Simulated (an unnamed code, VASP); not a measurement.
## One calculation of MgTe, two programs

```
Mg Te
1.0
     4.46336    0.00000    0.00000
    -2.23168    3.86538    0.00000
     0.00000    0.00000    7.35597
Mg Te
2 2
Direct
  0.66667 0.33333 0.50043
  0.33333 0.66667 0.00043
  0.66667 0.33333 0.87457
  0.33333 0.66667 0.37457
```

Alike in both runs: task single point; functional PBEsol; k mesh 6 × 6 × 4; occupations gaussian, width 0.02 eV; no spin polarisation.

|  | VASP | unnamed code |
| --- | --- | --- |
| version | VASP 6.6.1 | unnamed code |
| potentials or method | VASP PAW PBE potentials, release 64 (Mg, Te) | scalar-relativistic, plane waves, PAW |
| plane-wave cutoff (eV) | 520 | 420 |
| valence electrons in the cell | 16 | 52 |

VASP gave:

| Item | Value |
| --- | --- |
| gap on the k mesh at the Fermi level (eV) | 2.60 |
| least direct gap on the mesh (eV) | 2.60 |
| pressure (GPa) | 2.1 |
| largest component of the traceless stress (GPa) | 0.35 |
| rms of the force components (eV/Å) | 0.010 |

Problem. What did the unnamed code give for the same quantities?

Solution. gap on the k mesh at the Fermi level (eV): 2.60; least direct gap on the mesh (eV): 2.60; pressure (GPa): 2.0; largest component of the traceless stress (GPa): 0.35; rms of the force components (eV/Å): 0.009.

Atom by atom the forces differ by 0.000 eV/Å (rms over components). The two sets of potentials don't hold the same shells in valence.

Caveats: the PAW data sets were made with another functional, which shifts forces and pressure a little (VASP); spin-orbit coupling is left out, which moves the levels of the heavy elements. A k mesh can miss the band edges.

Time and hardware:

|  | VASP | unnamed code |
| --- | --- | --- |
| wall time | not given | 3.1 s |
| run on | 1 core | 1 thread |
| processor | Intel Xeon 6975P-C (Granite Rapids) | not recorded |
| launch command | `mpirun -np 1 vasp_std > vasp.out` | `dft run input.yaml --threads 1 --pin off --max-ram 1331MiB --backend cpu --events-out ev --progress --plain --runs-dir out` |

Each time is that of a single run on a shared host, so it is rough. A time includes anything else that the run computed. The unnamed code was a development build. These times show the scale of the cost.
